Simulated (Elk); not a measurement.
Density of states of Li

```
Li
1.0
     4.45444    0.00000    0.00000
     0.00000    4.45444    0.00000
     0.00000    0.00000    4.45444
Li
4
Direct
  0.87457 0.12543 0.62543
  0.37457 0.37457 0.37457
  0.12543 0.62543 0.87457
  0.62543 0.87457 0.12543
```

Conventional cell: a = 4.454 Å, b = 4.454 Å, c = 4.454 Å, α = 90.00°, β = 90.00°, γ = 90.00°. Around Li (atom 1) lie 6 Li at 2.73 Å.

The cell is the one relaxed in the Materials Project (mp-604313), not relaxed further here; entries there can be hypothetical.

The calculation used Elk 11.2.3 with local patches, DFT, PBE, all-electron APW+lo, Dirac cores, scalar-relativistic bands.

Settings: a Γ-centred 8×8×8 k mesh, Fermi–Dirac smearing of 0.0272 eV, R·Kmax = 8 on the mean sphere radius, lmax = 10, no spin polarisation; no run of a second program bears this one out, and levels, gaps and moments can depend on Elk's basis and start.

States per eV and cell, averaged over 0.4 eV, from -3.6 to 5.9 eV, with energies (bin centres) from the Fermi level; empty bins are left out. The partial columns, the largest 4 alone, are parts inside the muffin-tin spheres by angular momentum, or the part between the spheres (interstitial), summed over atoms of an element.

| E (eV) | total | interstitial | Li p | Li s | Li d |
| --- | --- | --- | --- | --- | --- |
| -3.5 | 0.15 | 0.14 | 0.00 | 0.02 | 0.00 |
| -3.1 | 0.52 | 0.46 | 0.01 | 0.05 | 0.00 |
| -2.7 | 0.79 | 0.69 | 0.02 | 0.08 | 0.00 |
| -2.3 | 0.98 | 0.86 | 0.03 | 0.09 | 0.00 |
| -2.0 | 1.15 | 1.01 | 0.05 | 0.09 | 0.00 |
| -1.6 | 1.35 | 1.18 | 0.08 | 0.09 | 0.00 |
| -1.2 | 1.72 | 1.50 | 0.13 | 0.09 | 0.00 |
| -0.8 | 1.72 | 1.49 | 0.15 | 0.07 | 0.00 |
| -0.4 | 1.14 | 0.99 | 0.11 | 0.04 | 0.00 |
| 0.0 | 1.09 | 0.93 | 0.10 | 0.06 | 0.00 |
| 0.4 | 2.19 | 1.84 | 0.21 | 0.13 | 0.01 |
| 0.7 | 2.12 | 1.78 | 0.23 | 0.11 | 0.01 |
| 1.1 | 1.88 | 1.56 | 0.23 | 0.08 | 0.01 |
| 1.5 | 1.72 | 1.41 | 0.24 | 0.06 | 0.01 |
| 1.9 | 1.67 | 1.35 | 0.24 | 0.06 | 0.01 |
| 2.3 | 1.86 | 1.51 | 0.25 | 0.09 | 0.01 |
| 2.7 | 2.82 | 2.28 | 0.41 | 0.12 | 0.01 |
| 3.1 | 3.29 | 2.65 | 0.53 | 0.10 | 0.01 |
| 3.4 | 2.97 | 2.38 | 0.51 | 0.07 | 0.01 |
| 3.8 | 1.48 | 1.18 | 0.25 | 0.03 | 0.01 |
| 4.2 | 0.74 | 0.60 | 0.11 | 0.02 | 0.01 |
| 4.6 | 1.08 | 0.88 | 0.18 | 0.02 | 0.01 |
| 5.0 | 1.96 | 1.59 | 0.33 | 0.03 | 0.02 |
| 5.4 | 2.33 | 1.89 | 0.37 | 0.04 | 0.02 |
| 5.8 | 1.95 | 1.59 | 0.27 | 0.05 | 0.02 |

Which of the resolved shells contributes most within 0.3 eV of the Fermi level?

Li p, with 9 % of all states there; Li s follows with 6 %.

The Elk run behind this (4 atoms in its input) needed 14 min of wall time on one thread of Intel Xeon Platinum 8375C (Ice Lake). Command: `OMP_NUM_THREADS=1 elk`. The host was shared, so the time is rough.
